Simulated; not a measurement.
Wanted: the native input for a run.

```yaml
Task: band structure
Functional: r2SCAN
Potentials_or_basis: all-electron LAPW, scalar-relativistic
Cutoff: 319 eV (chosen from the basis error)
Basis_error_allowed: 0.002 eV/atom
k_mesh: 10 × 10 × 6
Occupations: fermi-dirac, width 0.05 eV
Spin: no spin polarisation
```

Ti2O:

```xyz
3
Lattice="2.9194 0.0000 0.0000 -1.4597 2.5283 0.0000 0.0000 0.0000 4.7130" Properties=species:S:1:pos:R:3 pbc="T T T"
Ti    0.0000    1.6855    3.3993
Ti    1.4597    0.8428    1.3137
O     0.0000    0.0000    0.0000
```

The input as run:

input.yaml

```yaml
crystal:
  lattice:
    - [2.9194, 0.0, 0.0]
    - [-1.4597, 2.5282745638, 0.0]
    - [0.0, 0.0, 4.713]
  atoms:
    - { symbol: Ti, position: [0.3333333333, 0.6666666667, 0.72126] }
    - { symbol: Ti, position: [0.6666666667, 0.3333333333, 0.27874] }
    - { symbol: O, position: [0.0, 0.0, 0.0] }
kpoints:
  mp_grid: { grid: [10, 10, 6] }
  band_path:
    path:
      - [0.0, 0.0, 0.0]
      - [0.5, 0.0, 0.0]
      - [0.3333333333, 0.3333333333, 0.0]
      - [0.0, 0.0, 0.0]
      - [0.0, 0.0, 0.5]
      - [0.5, 0.0, 0.5]
      - [0.3333333333, 0.3333333333, 0.5]
      - [0.0, 0.0, 0.5]
    npoints: 10
scf:
  occupations: { method: fermi_dirac, width: 0.05 }
hamiltonian:
  xc: r2scan
  pseudopotentials: { kind: all_electron, lapw: { basis_error: 0.002 } }
output:
  forces: true
  stress: true
  eigenvalues: true
```

Potentials or basis: all-electron LAPW, scalar-relativistic.

Launch:

```bash
$ dft run input.yaml --threads 2 --pin off --max-ram 8192MiB --backend cpu --events-out ev --progress --plain --runs-dir out
```

Results of the run:

```json
{
  "Pressure": "8.9 GPa",
  "Largest force": "1.052 eV/Å",
  "Band gap along the path": "none (metal or under the smearing width)"
}
```

Caveat: semilocal functionals often make such compounds metallic where correlation or magnetic order opens a gap, which also shifts bond lengths; forces of over 1 eV/Å show positions far from the minimum, so gaps and moduli don't describe the material at rest.

Wall time 17 s on 2 threads of Arm Neoverse V1, with other jobs on the host, peak memory 0.5 GiB.
